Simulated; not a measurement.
Input and command of a plane-wave DFT calculation:

```yaml
crystal:
  lattice:
    - [3.301456241, 1.9060966494, 7.3746464033]
    - [-3.301456241, 1.9060966494, 7.3746464033]
    - [0.0, -3.8121932989, 7.3746464033]
  atoms:
    - { symbol: Rb, position: [0.5, 0.5, 0.5] }
    - { symbol: Rb, position: [0.0816676437, 0.0816676437, 0.0816676437] }
    - { symbol: Rb, position: [0.9183323563, 0.9183323563, 0.9183323563] }
    - { symbol: Sb, position: [0.2476218272, 0.2476218272, 0.2476218272] }
    - { symbol: Sb, position: [0.7523781728, 0.7523781728, 0.7523781728] }
    - { symbol: Au, position: [0.5, 0.5, 0.0] }
    - { symbol: Au, position: [0.0, 0.5, 0.5] }
    - { symbol: Au, position: [0.5, 0.0, 0.5] }
basis:
  ecutwfc: 420
kpoints:
  mp_grid: { grid: [6, 6, 6] }
hamiltonian:
  xc: pbe
scf:
  occupations: { method: gaussian, width: 0.02 }
output:
  forces: true
  stress: true
  eigenvalues: true
relax:
  adjacent_minimum: "off"
  f_tol: 0.005
  max_steps: 80
  cell: { stress_tol: 0.05 }
```

```bash
dft run input.yaml --threads 4 --pin off --max-ram 9216MiB --backend cpu --events-out ev --progress --plain --runs-dir out
```

Processor: AMD EPYC 7R43 64-Core Processor (Zen 3), 4 threads, on a host shared with other jobs.

Problem. Estimate time, memory and problem size.

Solution. About 61 s on 4 threads of AMD EPYC 7R43 64-Core Processor (Zen 3), with other jobs on the host, peak memory 1.2 GiB. It solves 69 bands at 32 k points (the mesh reduced by the symmetry that the task leaves, which can be less than the crystal's) with about 5461 plane waves (on the last cell), in 36 SCF iterations over 6 ionic steps.
